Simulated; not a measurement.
# ScB2 under changes of volume

One of the cells (10.083 Å³/atom); the others are scaled copies at fixed shape and fractional positions:

```xyz
3
Lattice="3.1500 0.0000 0.0000 -1.5750 2.7280 0.0000 0.0000 0.0000 3.5200" Properties=species:S:1:pos:R:3 pbc="T T T"
Sc    0.0000    0.0000    0.0000
B     1.5750    0.9093    1.7600
B     0.0000    1.8187    1.7600
```

```yaml
Program: an electronic-structure code
Functional: PBEsol
Potentials_or_basis: all-electron LAPW, scalar-relativistic
Cutoff: 285 eV (chosen from the basis error)
Basis_error_allowed: 0.001 eV/atom
k_mesh: 10 × 10 × 8
Occupations: fermi-dirac, width 0.05 eV
Spin: no spin polarisation
```

```csv
volume (Å³/atom),energy over the lowest point (meV/atom),pressure (GPa)
9.478,?,?
9.679,1.31,3.2
9.881,0.00,-1.0
10.083,3.76,-4.9
10.284,12.12,-8.3
10.486,24.66,-11.5
10.688,40.99,-14.4
```

What does the run at 9.478 Å³/atom give?

Energy over the lowest point 8.23 meV/atom; pressure 7.9 GPa.

Worked out: A Birch-Murnaghan fit of order 3 (a polynomial in V^(-2/3)) to the other rows has its minimum at 9.83 Å³/atom with B0 = V·E''(V) = 202 GPa and B' = 3.9 at fixed shape and positions, which overstates the stiffness. It gives 8.22 meV/atom at 9.478 Å³/atom, against the run's 8.23, and -dE/dV = 7.9 GPa, against 7.9.

Energies are extrapolated to zero smearing.

Run times: 7 timed runs behind this (PBEsol single point; inputs of 3 atoms) took 3.8 to 4.2 s of wall time each (median 3.9 s), on 2 threads of AMD EPYC 7R43 (Zen 3). Launch command: `dft run input.yaml --threads 2 --pin off --max-ram 8192MiB --backend cpu --events-out ev --progress --plain --runs-dir out`. The hosts were shared, and the program was a development build.
